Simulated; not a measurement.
**Response of HgI to small distortions**

```
Hg I
1.0
    -2.46000    2.46000    5.80500
     2.46000   -2.46000    5.80500
     2.46000    2.46000   -5.80500
Hg I
2 2
Direct
  0.11600 0.11600 0.00000
  0.88400 0.88400 0.00000
  0.34700 0.34700 0.00000
  0.65300 0.65300 0.00000
```

Atom numbers follow the list: Hg1, Hg2, I3, I4.

The cell is COD entry 1011078, as deposited and not checked against the literature; nothing was relaxed. It is an old determination, and later ones may differ.

No spin–orbit coupling, which matters for the heavy atoms here.

Method: DFT, LDA, all-electron PAW with datasets made for the crystal, scalar-relativistic.

Settings: a Γ-centred 8×8×8 k mesh, Fermi–Dirac smearing of 0.02 eV, cutoff 260 eV (chosen by the program for this cell), no spin polarisation.

The unchanged cell is at -1.48 GPa.

x, y and z are the Cartesian axes of the cell as listed; fractional coordinates follow a strain, and an engineering shear is twice the off-diagonal strain component.

With equal xy, yz and zx engineering shear strains of -2 %: energy change +1 meV/atom; stress change (xx, yy, zz, yz, xz, xy) 0.03, 0.03, 0.00, 0.19, 0.19, 0.23 GPa, compression positive; change of the force on I3 (0.023, 0.023, 0.000) eV/Å; gap on the k mesh 1.50 → 1.48 eV.

With equal xy, yz and zx engineering shear strains of -1 %: energy change under 1 meV/atom; stress change (xx, yy, zz, yz, xz, xy) 0.01, 0.01, 0.00, 0.09, 0.09, 0.11 GPa, compression positive; change of the force on I3 (0.011, 0.011, 0.000) eV/Å; gap on the k mesh 1.50 → 1.49 eV.

Question: With this change (equal xy, yz and zx engineering shear strains of +1 %), what becomes of the energy and stress and forces and gap?

Answer: Energy change under 1 meV/atom; stress change (xx, yy, zz, yz, xz, xy) 0.01, 0.01, 0.00, -0.08, -0.08, -0.10 GPa, compression positive; change of the force on I4 (0.011, 0.011, 0.000) eV/Å; gap on the k mesh 1.50 → 1.49 eV.

With equal xy, yz and zx engineering shear strains of +2 %: energy change +1 meV/atom; stress change (xx, yy, zz, yz, xz, xy) 0.03, 0.03, 0.00, -0.16, -0.16, -0.20 GPa, compression positive; change of the force on I4 (0.021, 0.021, 0.000) eV/Å; gap on the k mesh 1.50 → 1.48 eV.

Time and hardware: 5 timed runs behind this (inputs of 4 atoms) needed 33 to 56 s of wall time each (median 34 s), on one thread of Arm Neoverse V1 or Intel Xeon 6975P-C (Granite Rapids). Launch command: `dft run input.yaml --threads 1 --pin off --max-ram 4096MiB --backend cpu --events-out ev --progress --plain --runs-dir out`. The hosts were shared, and the program was a development build.
